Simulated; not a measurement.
# PNO: a single-point run

Wanted: a converged single-point run for PNO, and a check of what comes out. The structure is shown as the input types it.

Method: density functional or hybrid calculation with the settings of its input, plane waves (as first typed).

1 further run of the same task is left out (it didn't finish).

**1. Starting point**

The structure is orthorhombic, space group I2_12_12_1 (No. 24). Conventional cell: a = 4.446 Å, b = 4.772 Å, c = 7.024 Å, α = 90.00°, β = 90.00°, γ = 90.00°. P (site symmetry 2) is surrounded by 2 N at 1.56 Å and 2 O at 1.60 Å. N (site symmetry 2) has 2 P at 1.56 Å as nearest neighbours. Around O (site symmetry 2) lie 2 P at 1.60 Å.

Coordinates:

```
CELL_PARAMETERS angstrom
-2.22285 2.38607 3.51222
2.22285 -2.38607 3.51222
2.22285 2.38607 -3.51222
ATOMIC_POSITIONS crystal
P 0.61094 0.86094 0.75000
P 0.88906 0.63906 0.25000
N 0.75000 0.89458 0.14458
N 0.25000 0.60542 0.35542
O 0.87537 0.75000 0.62537
O 0.62463 0.25000 0.87463
```

**2. Running it**

File input.yaml:

```yaml
crystal:
  lattice:
    - [-2.2228463543, 2.3860712373, 3.5122197716]
    - [2.2228463543, -2.3860712373, 3.5122197716]
    - [2.2228463543, 2.3860712373, -3.5122197716]
  atoms:
    - { symbol: P, position: [0.6109397541, 0.8609397541, 0.75] }
    - { symbol: P, position: [0.8890602459, 0.6390602459, 0.25] }
    - { symbol: "N", position: [0.75, 0.8945800943, 0.1445800943] }
    - { symbol: "N", position: [0.25, 0.6054199057, 0.3554199057] }
    - { symbol: O, position: [0.875373978, 0.75, 0.625373978] }
    - { symbol: O, position: [0.624626022, 0.25, 0.874626022] }
kpoints:
  mp_grid: { grid: [6, 6, 6] }
hamiltonian:
  xc: pbesol
scf:
  occupations: { method: fixed }
  n_extra_bands: 5
  convergence: { dr2_threshold: 1.0 }
  max_iter: 94
output:
  forces: true
  stress: true
  eigenvalues: true
```

Launch:

```bash
$ dft run input.yaml --threads 4 --pin off --max-ram 4608MiB --backend cpu --events-out ev --progress --plain --runs-dir out
```

**Question.** How will this run end, and is anything wrong with its input?

This run ends as converged, with warnings (force scf threshold loose, stress scf threshold loose). Its log warns: «scf.convergence.dr2_threshold = 1e0 eV is looser than this run's default, which is 1e-7 eV or tighter. The error in the forces grows as the threshold's square root ...»

The threshold asked is loose, but the program put off the close and ended at dr2 = 1.9e-7, so little accuracy was lost here.

Run again and compare: delete scf.convergence.dr2_threshold (the default then holds).

Cost: of two timed runs behind this (inputs of 6 atoms), the shorter took 4.1 s of wall time and the longer 4.2 s, on 4 threads of Arm Neoverse N1. Among them: PBEsol single point, 4.1 s. The hosts were shared, and the program was a development build.
